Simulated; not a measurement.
**Cs₂O, a database entry at a rescaled volume**

```
CELL_PARAMETERS angstrom
2.13106 3.69110 0.00000
-2.13106 3.69110 0.00000
0.00000 -2.46073 6.33910
ATOMIC_POSITIONS crystal
Cs 0.25600 0.25600 0.76800
Cs 0.74400 0.74400 0.23200
O 0.00000 0.00000 0.00000
```

Method: PBE, no spin polarisation; PAW, plane waves to 420 eV, 7×7×7 Γ-centred mesh, gaussian occupations (width 0.149 eV), atoms fixed.

Question: Is it stable against the elements?

Answer: -0.96 eV an atom against the elements' usual phases (free molecules for gases, crystals otherwise, with no correction for O₂ or N₂), so it is bound against them; other compounds may still compete. Relaxing would lower it.

Question: What does the stress say?

Answer: The pressure is 0.9 GPa (compression positive), so with the atoms held at these fractions the cell would first expand.

Question: How is the charge shared?

Answer: Bader charges in e: Cs +0.69, O -1.37. In the mean Cs gives up most and O takes most.

Question: Describe some of the short contacts.

Answer: Cs–O at 2.87 Å: least valence density 0.17 e/Å³ and ELF 0.11 there, a closed-shell (ionic or weak) contact. These are pseudo-fields; inside the PAW spheres they differ from the all-electron ones.

Question: Is there a gap, and of what kind?

Answer: The gap is 1.13 eV, indirect (the least direct gap found is 1.74 eV).

Origin: a database entry at a rescaled volume.

Run time: the run behind this (3 atoms in its input) took 14 s of wall time on one thread (processor not recorded). The program was a development build.
